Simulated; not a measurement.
# How much do the gradients of H₇IN₂ depend on the method?

Cell: a computed structure from the Materials Project (it need not be an observed phase).

```
H I N
1.0
     7.39094    0.00000    0.00000
     0.00000    7.39843    0.00000
     0.00000    0.00000    9.63677
H I N
28 4 8
Direct
  0.50000 0.50000 0.00000
  0.00000 0.00000 0.50000
  0.00000 0.00000 0.00000
  0.50000 0.50000 0.50000
  0.32839 0.65551 0.90949
  0.17161 0.84449 0.40949
  0.82839 0.84449 0.09051
  0.67161 0.65551 0.59051
  0.67161 0.34449 0.09051
  0.82839 0.15551 0.59051
  0.17161 0.15551 0.90949
  0.32839 0.34449 0.40949
  0.26837 0.58274 0.06478
  0.23163 0.91726 0.56478
  0.76837 0.91726 0.93522
  0.73163 0.58274 0.43522
  0.73163 0.41726 0.93522
  0.76837 0.08274 0.43522
  0.23163 0.08274 0.06478
  0.26837 0.41726 0.56478
  0.42499 0.73972 0.05039
  0.07501 0.76028 0.55039
  0.92499 0.76028 0.94961
  0.57501 0.73972 0.44961
  0.57501 0.26028 0.94961
  0.92499 0.23972 0.44961
  0.07501 0.23972 0.05039
  0.42499 0.26028 0.55039
  0.00000 0.49997 0.75000
  0.50000 0.00003 0.25000
  0.00000 0.50003 0.25000
  0.50000 0.99997 0.75000
  0.37593 0.62421 0.00581
  0.12407 0.87579 0.50581
  0.87593 0.87579 0.99419
  0.62407 0.62421 0.49419
  0.62407 0.37579 0.99419
  0.87593 0.12421 0.49419
  0.12407 0.12421 0.00581
  0.37593 0.37579 0.50581
```

Sites (sets of like atoms) are named by element and the number of their first atom in this list.

First run. Method: Kohn–Sham DFT, PBE, plane waves and PAW, scalar-relativistic, 420 eV cutoff, Γ-centred 4×4×3 k-points, Fermi–Dirac smearing 0.02 eV.

```json
{"site": "H1", "atom": "1", "V_zz (10²¹ V/m²)": "-0.12", "η": "0.07"}
{"site": "H5", "atom": "5", "V_zz (10²¹ V/m²)": "3.49", "η": "0.04"}
{"site": "H13", "atom": "13", "V_zz (10²¹ V/m²)": "3.29", "η": "0.06"}
{"site": "H21", "atom": "21", "V_zz (10²¹ V/m²)": "3.33", "η": "0.05"}
{"site": "I", "atom": "29", "V_zz (10²¹ V/m²)": "5.70", "η": "0.32"}
{"site": "N", "atom": "33", "V_zz (10²¹ V/m²)": "-4.71", "η": "0.07"}
```

Second run. The same atoms and settings, except that the functional is r2SCAN and the cutoff is 500 eV.

Task: What does the second run give?

Result: 

| site | atom | V_zz | η | change of V_zz |
| --- | --- | --- | --- | --- |
| H1 | 1 | -0.23 | 0.02 | -0.11 |
| H5 | 5 | 3.42 | 0.05 | -0.07 |
| H13 | 13 | 3.22 | 0.06 | -0.07 |
| H21 | 21 | 3.27 | 0.06 | -0.06 |
| I | 29 | 4.52 | 0.42 | -1.18 |
| N | 33 | -4.81 | 0.06 | -0.10 |

The largest change of V_zz is on I, from 5.70 to 4.52. In per cent, |V_zz| changes by -2 on H, -21 on I, +2 on N (all sites that start above 0.5).

Without spin–orbit coupling the gradients at and beside I can be off by some per cent, at some sites by more. The lattice is static: at room temperature NH₃ may turn and average the couplings of its hydrogen.
For the first run: The largest force is 0.3 eV/Å, so the atoms aren't at the calculated equilibrium and relaxing them would move these values.
For the second run: With these PAW files V_zz is typically within 2 to 3 % of all-electron values, but misses above 10 % occur on I.

Of two timed runs behind this (inputs of 40 atoms), the shorter took 1.9 min of wall time and the longer 3.9 min, on one thread of Arm Neoverse V1. Launch command: `dft run input.yaml --threads 1 --pin off --max-ram 2560MiB --backend cpu --events-out ev --progress --plain --runs-dir out`. The hosts were shared, and the program was a development build.
